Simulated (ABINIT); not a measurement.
**NdH2: single point with PBEsol**

NdH2:

```
Nd H
1.0
     0.00000    2.70796    2.70796
     2.70796    0.00000    2.70796
     2.70796    2.70796    0.00000
Nd H
1 2
Direct
  0.00000 0.00000 0.00000
  0.75000 0.75000 0.75000
  0.25000 0.25000 0.25000
```

The cell isn't the ideal one: cell relaxed.

| Quantity | Value |
| --- | --- |
| Program | ABINIT 10.8.3 (patched build) |
| Task | single point |
| Functional | PBEsol |
| Potentials or basis | JTH PAW PBE v2.0 |
| Cutoff | 680 eV |
| k mesh | 6 × 6 × 6 |
| Occupations | fermi-dirac, width 0.05 eV |
| Spin | collinear spin, ferromagnetic start |
| Starting moments | [3.0, 0.0, 0.0] μB |

The pressure is 0.0 GPa, the band gap on the k mesh is none (metal or under the smearing width) and the net moment is 3.64 μB per cell. The site moments are Nd +3.26; H -0.01 μB. The valence electrons inside the program's atomic spheres are Nd 11.23; H 0.45.

Levels at points of the mesh, in eV from the Fermi level:
Spin up:
```
           k point  band 7  band 8  band 9  band 10  band 11  band 12  band 13  band 14
(0.00, 0.00, 0.00)   -0.09   -0.09   -0.09     0.17     0.17     0.17     1.27     1.27
(0.50, 0.00, 0.00)   -0.33   -0.33   -0.08     0.05     0.37     0.37     0.76     1.28
(0.50, 0.50, 0.00)   -1.80   -0.31   -0.31    -0.31     0.35     0.35     0.62     0.66
```
Spin down:
```
           k point  band 3  band 4  band 5  band 6  band 7  band 8  band 9  band 10
(0.00, 0.00, 0.00)  -16.83  -16.83   -6.43   -1.76    1.80    1.80    1.80     1.88
(0.50, 0.00, 0.00)  -16.95  -16.95   -5.02   -2.18    1.60    1.96    1.96     2.02
(0.50, 0.50, 0.00)  -17.15  -17.15   -4.48   -2.20   -0.99    2.03    2.03     2.03
```

Run time: 65 s on 1 thread of Arm Neoverse V2 (shared host), peak memory 0.18 GiB.

Caveat: Libxc's GGAs can fail where the two spin gradients oppose each other; the magnetic or orbital state may not be the lowest; the PAW data sets were made with another functional, which shifts forces and pressure a little; spin-orbit coupling is left out, which moves the levels of the heavy elements; without U or exact exchange the f levels are misplaced, which can close gaps and shift moments and volumes. The state reached can hang on the start; a lower one may exist.
